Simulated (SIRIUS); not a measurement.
SnS under changes of volume

One of the cells (24.389 Å³/atom); the others are scaled copies at fixed shape and fractional positions:

```xyz
2
Lattice="0.0000 2.9000 2.9000 2.9000 0.0000 2.9000 2.9000 2.9000 0.0000" Properties=species:S:1:pos:R:3 pbc="T T T"
Sn    2.9000    2.9000    2.9000
S     0.0000    0.0000    0.0000
```

Measurements of this composition are mostly on another form, of space group No. 62.

* Program: SIRIUS 7.12.0
* Functional: PBEsol
* Potentials or basis: all-electron FP-LAPW
* Cutoff: 158 eV
* Basis: apw+lo standard
* k mesh: 8 × 8 × 8
* Occupations: fermi-dirac, width 0.05 eV
* Spin: no spin polarisation

| volume (Å³/atom) | energy over the lowest point (meV/atom) | gap on the mesh (eV) |
| --- | --- | --- |
| 22.926 | ? | ? |
| 23.413 | 0.00 | 0.71 |
| 23.901 | 0.30 | 0.68 |
| 24.389 | 4.04 | 0.66 |
| 24.877 | 11.39 | 0.62 |
| 25.365 | 21.54 | 0.53 |
| 25.852 | 34.37 | 0.45 |

Task: What does the run at 22.926 Å³/atom give?

Result: Energy over the lowest point 3.96 meV/atom; gap on the mesh 0.73 eV.

Worked out: A Birch-Murnaghan fit of order 3 (a polynomial in V^(-2/3)) to the other rows has its minimum at 23.63 Å³/atom with B0 = V·E''(V) = 62 GPa and B' = 4.2. It gives 3.89 meV/atom at 22.926 Å³/atom, against the run's 3.96. A parabola through the other rows of the gap, of slope 1.01 eV per unit of ln V there, extrapolates to 0.69 eV, against the run's 0.73.

Energies are extrapolated to zero smearing.

Caveats: spin-orbit coupling is left out, which moves the levels of the heavy elements.

A mesh can miss the band edges.

Run times: 7 timed runs behind this (PBEsol equation of state; inputs of 2 atoms) needed 50 to 55 s of wall time each (median 52 s), on one thread of Arm Neoverse V1. The hosts were shared, so the times are rough.
